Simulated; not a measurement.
**Gd2AlGe2**

The computed numbers are results of r²SCAN, scalar-relativistic (collinear spin) in a plane-wave PAW code at 500 eV, Γ-centred 6×6×4 mesh, 0.05 eV Gaussian smearing. The datasets are the program's generated set soft_2.

```
CELL_PARAMETERS angstrom
5.11391 -2.83224 -0.00746
5.11391 2.83224 -0.00746
-2.00586 0.00000 7.48872
ATOMIC_POSITIONS crystal
Gd 0.22581 0.48339 0.35234
Gd 0.51661 0.77419 0.14766
Gd 0.77419 0.51661 0.64766
Gd 0.48339 0.22581 0.85234
Al 0.84174 0.15826 0.25000
Al 0.15826 0.84174 0.75000
Ge 0.00818 0.26465 0.99822
Ge 0.73535 0.99182 0.50178
Ge 0.99182 0.73535 0.00178
Ge 0.26465 0.00818 0.49822
```

The chain of runs began from a cell as deposited in COD, expanded in volume.

The geometry is fixed. Moments are started on Gd in several ways. Signs follow the order of those atoms.

The starts:
- ferromagnetic
- no spin polarisation
- antiferromagnetic in the cell, signs ++--
- antiferromagnetic in the cell, signs +-+-
- antiferromagnetic in the cell, signs +--+

Which start ends lowest?

Lowest: ferromagnetic.

```json
{"start": "ferromagnetic", "largest typed moment (μB)": "7.91*", "ΔE (meV/atom)": "0.0", "gap on the mesh (eV)": "metal", "P (GPa)": "0.0", "final spin moments (μB)": "Gd 7.19; Ge -0.07"}
{"start": "no spin polarisation", "largest typed moment (μB)": "0.00", "ΔE (meV/atom)": "3271.6", "gap on the mesh (eV)": "metal", "P (GPa)": "2.6", "final spin moments (μB)": "none"}
{"start": "antiferromagnetic in the cell, signs ++--", "largest typed moment (μB)": "7.00", "ΔE (meV/atom)": "17.2", "gap on the mesh (eV)": "metal", "P (GPa)": "0.2", "final spin moments (μB)": "Gd 7.17, -7.17"}
{"start": "antiferromagnetic in the cell, signs +-+-", "largest typed moment (μB)": "7.00", "ΔE (meV/atom)": "26.1", "gap on the mesh (eV)": "metal", "P (GPa)": "0.2", "final spin moments (μB)": "Gd 7.13, -7.13"}
{"start": "antiferromagnetic in the cell, signs +--+", "largest typed moment (μB)": "7.00", "ΔE (meV/atom)": "27.3", "gap on the mesh (eV)": "metal", "P (GPa)": "0.2", "final spin moments (μB)": "Gd 7.13, -7.13"}
```

A star marks runs that didn't start from the typed moments alone: the program put its own moment for the open shell in their place.

The program noted a lower state or an instability beside: antiferromagnetic in the cell, signs ++--; antiferromagnetic in the cell, signs +-+-; antiferromagnetic in the cell, signs +--+. The lower rows of the table may be what it saw.

The atoms aren't at rest in: no spin polarisation (forces up to 0.30 eV/Å); antiferromagnetic in the cell, signs ++-- (forces up to 0.12 eV/Å); antiferromagnetic in the cell, signs +-+- (forces up to 0.14 eV/Å); antiferromagnetic in the cell, signs +--+ (forces up to 0.14 eV/Å), so relaxing would lower these rows.

The row without spin polarisation prices the pairing of the open shell's electrons, not a magnetic ordering energy.

Only orders that fit these small cells were tried, so the real crystal's order may be another.

Without a U the 4f levels of Gd lie too near the Fermi level, so their share of the states there, and what hangs on it, is overstated. Spin–orbit coupling is left out. Site moments are of spin, integrated over atomic spheres.

A lower state of the open shells can't be excluded.

Among the orders tried, the calculation tentatively favours parallel Gd moments, while the antiferromagnetic patterns lie 17.2 to 27.3 meV/atom higher. The Gd spin moment hardly changes between those patterns, so they differ mainly in how robust local moments are coupled, not in whether the moments form. This is what a half-filled 4f shell of trivalent Gd should give: strong intra-atomic exchange aligns its seven spins, and the small excess over the 4f value probably comes from polarised 5d states.

Because the 4f orbitals are compact, direct overlap between neighbouring Gd atoms is negligible. The coupling probably runs through 5d and other conduction states, including those mixed with Ge p, which fits the metallic character found for every start. Such indirect exchange can change sign with distance and Fermi-surface shape, so the preference for parallel spins needn't hold for longer-period or non-collinear arrangements. The total energies alone don't establish an ordering temperature or the strength of individual exchange paths.

Cost: 7 of the runs behind this (inputs of 10 atoms) took 1.7 to 4.4 min of wall time each (median 2.7 min), on 4 threads of AMD EPYC 7R43 (Zen 3). For example: r2SCAN single point (5 runs), 1.7 to 2.9 min each; r2SCAN fixed-volume relaxation, 4.4 min. Launch command: `dft run input.yaml --threads 4 --pin off --max-ram 8192MiB --backend cpu --events-out ev --progress --plain --runs-dir out`. Each time covers all that its run computed. The hosts were shared with other jobs. The program was a development build.
